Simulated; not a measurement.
Crystal: ZnCdSe2.

```
Cd Se Zn
1.0
     4.15045    0.00000    0.00000
     0.00000    4.15045    0.00000
     0.00000    0.00000    5.96197
Cd Se Zn
1 2 1
Cartesian
  0.0000 0.0000 0.0000
  2.0752 0.0000 1.6331
  0.0000 2.0752 4.3289
  2.0752 2.0752 2.9810
```

The cell comes from a database or a generator and needn't be the stable form of this composition.

Below is the output of the program for this cell. Logs are shortened: lines on timing, memory, paths and dates and some standing lists are left out, and cuts for length are marked.

```text
Warning: output.stress: scf.convergence.dr2_threshold = 1e-7 eV (the SCF's general default) is looser than the 4e-10 eV advised for a printed stress (1e-10 eV for each atom of the cell: 4). What an SCF threshold leaves in a stress goes as its square root, and in the free energy as the threshold itself, and one threshold admits the most on a small cell: of the crystals measured, under no hybrid functional and no lock of the moments, on runs that ended without the residual-converged pass, on stresses that held no estimate of that error, the worst erred by over 100 MPa in a component at 1e-7 eV an atom and by under 5 at 1e-10. Set scf.convergence.dr2_threshold to 4e-10 eV or tighter. The threshold is an SCF's pass mark: one that does not reach it within its budget of iterations ends unconverged, or closes short of it on a stop that the run arms, and scf.convergence.dr2_threshold's page says what that costs each kind of run
Warning: output.stress: scf.exx.energy_threshold = 1e-6 eV is looser than the 4e-8 eV advised for a stress under a hybrid functional (1e-8 eV for each atom of the cell: 4). Every SCF of the exchange loop can meet its threshold on dr2 while the loop round them stops early: no threshold on dr2 bounds what that leaves in the stress. Set scf.exx.energy_threshold to 4e-8 eV or tighter. The threshold is the loop's pass mark: a loop that does not reach it within its budget of cycles ends unconverged, and scf.exx.energy_threshold's page has the law
Warning: RAYON_NUM_THREADS=2 ignored (pool sized by the plan → 2); use --threads N
Engine: dft, aarch64-unknown-linux-gnu
Pseudopotentials: kind: paw
Pseudopotential: Cd, paw, valence charge 20, recommended cutoff 420 eV (normal), Cd.paw
Pseudopotential: Se, paw, valence charge 16, recommended cutoff 420 eV (normal), Se.paw
Pseudopotential: Zn, paw, valence charge 12, recommended cutoff 420 eV (normal), Zn.paw
Functional definition: unnamed
  parameter a_1 = 0.05
  parameter omega_1 = 0.2/angstrom
  exchange = pbe_x + (-a_1)*pbe_x_sr(omega_1) + a_1*exact_x_sr(omega_1)
  correlation = pbe_c
Crystal: 4 atoms, lattice volume = 102.702 Å³
Basis set: ecut = 420 eV, 1971 PW (Γ), exchange–correlation on 60×60×80 points (8 copies of the dense FFT grid, shifted against one another)
[... 67 lines left out ...]
  E_exx        = -53.406791  (= α·E_x^exact, valence–valence)
  E_paw        = -9703.847683  (= ΣΔE_a)
  E_vpaw       = -451.885713  (= ΣTr[D̂ρ^β])
  E_aug_tail   = -0.001506  (compensation charges beyond the density's cutoff)
  E_ewald      = -6871.901401
  E_core_change = -0.418854  (= ΣΔE_core)
  E_smearing   = -0.000004  (= −TS)
  E_closure    = 0.000000  (closes the sum)
  Σ components = -22515.592695   (vs F -22515.592695, Δ=-3.64e-12)
--- Forces (eV/Å), atoms counted from 1 ---
  atom   1  Cd     0.00000000     0.00000000     0.00000000
  atom   2  Se    -0.00000000     0.00000000    -0.04098988
  atom   3  Se    -0.00000000     0.00000000     0.04098988
  atom   4  Zn    -0.00000000     0.00000000     0.00000000
  max |Σ_I F_I| component: 1.73e-17 eV/Å
--- Stress (GPa, compression-positive) ---
        1.612850       0.000000      -0.000000
        0.000000       1.612850       0.000000
       -0.000000       0.000000       1.307119
  P = ⅓ Tr σ = 1.5109 GPa (15.109 kbar)
--- Band table (eV; the first three rows and the last of 12) ---
  k-point 0: bands = ["-95.7512", "-56.5577", "-56.5577", "-56.5366", "-40.5050", "-40.5050", "-40.5026", "-40.5026", "-40.4928", "-40.4928", "-40.4878", "-40.4877", "-40.4869", "-40.4868", "-6.1418", "-5.3561", "-1.1371", "-1.1371", "-1.0106", "-0.9878", "-0.8680", "0.2431", "0.2431", "0.3345", "0.4642", "0.4855", "2.4560", "4.9121", "4.9121", "6.8051", "6.9668", "6.9668", "7.9429", "10.3090", "10.7476", "13.0628", "13.0628", "13.0650", "16.5655"]
  k-point 1: bands = ["-95.7512", "-56.5577", "-56.5577", "-56.5366", "-40.5050", "-40.5050", "-40.5026", "-40.5026", "-40.4928", "-40.4928", "-40.4878", "-40.4877", "-40.4869", "-40.4868", "-5.9974", "-5.5198", "-1.1378", "-1.1378", "-1.1054", "-0.9708", "-0.8677", "0.2284", "0.2284", "0.2772", "0.3950", "0.4851", "3.3206", "5.0943", "5.2852", "5.2852", "6.4022", "6.4022", "9.8008", "10.6782", "10.9340", "12.0272", "14.0118", "14.0118", "15.0343"]
  k-point 2: bands = ["-95.7512", "-56.5578", "-56.5577", "-56.5366", "-40.5050", "-40.5050", "-40.5026", "-40.5025", "-40.4929", "-40.4928", "-40.4878", "-40.4877", "-40.4869", "-40.4868", "-5.9447", "-5.3757", "-1.1385", "-1.1262", "-0.9455", "-0.9103", "-0.9003", "0.2365", "0.2441", "0.3899", "0.4616", "0.5357", "2.5466", "4.0757", "4.8629", "5.2635", "6.1495", "6.7856", "9.7177", "10.7664", "12.3375", "12.8051", "13.4486", "13.7509", "15.8857"]
  k-point 11: bands = ["-95.7512", "-56.5579", "-56.5579", "-56.5366", "-40.5052", "-40.5049", "-40.5025", "-40.5025", "-40.4930", "-40.4928", "-40.4878", "-40.4878", "-40.4867", "-40.4867", "-5.3728", "-5.3728", "-1.0378", "-0.9627", "-0.9086", "-0.8083", "-0.8083", "0.3260", "0.3436", "0.4467", "0.5716", "0.5716", "2.1184", "3.0757", "4.5310", "4.6026", "4.6407", "4.6407", "11.4946", "11.4946", "11.6043", "12.0197", "14.8866", "14.8866", "15.2465"]
```

Write the input and the command behind it.

Single point with HSE06 form with a typed share of exact exchange, no spin polarisation. The files as run (others can give the same):

input.yaml
```yaml
crystal:
  lattice:
    - [4.15045226, 0.0, 0.0]
    - [0.0, 4.15045226, 0.0]
    - [0.0, 0.0, 5.96197231]
  atoms:
    - { symbol: Cd, position: [0.0, 0.0, 0.0] }
    - { symbol: Se, position: [0.5, 0.0, 0.27392259] }
    - { symbol: Se, position: [0.0, 0.5, 0.72607741] }
    - { symbol: Zn, position: [0.5, 0.5, 0.5] }
hamiltonian:
  xc: { exchange: pbe, correlation: pbe, exx: { coeff: 0.05, omega: 0.2 } }
  pseudopotentials: { kind: paw }
kpoints:
  mp_grid: { grid: [4, 4, 3] }
scf:
  occupations: { method: fermi_dirac, width: 0.05 }
output:
  forces: true
  stress: true
  eigenvalues: true
```

Potentials or basis: built-in PAW.
The run is started by
```console
$ dft run input.yaml --threads 2 --pin off --max-ram 5632MiB --backend cpu --events-out ev --progress --plain --runs-dir out
```

Caveat: odd divisions of the mesh miss points on the zone boundary, where band edges often lie, so the gap on the mesh can be too wide; the PAW data sets come from PBE, with cores solved anew for the run's functional, which leaves a small shift of forces and pressure; the thresholds are loose for stress.

A run of the calculation behind this (4 atoms in its input) took 52 s on 2 threads of Intel Xeon at 2.7 GHz, with a peak memory of 1.8 GiB. The host was shared, and the program was a development build.
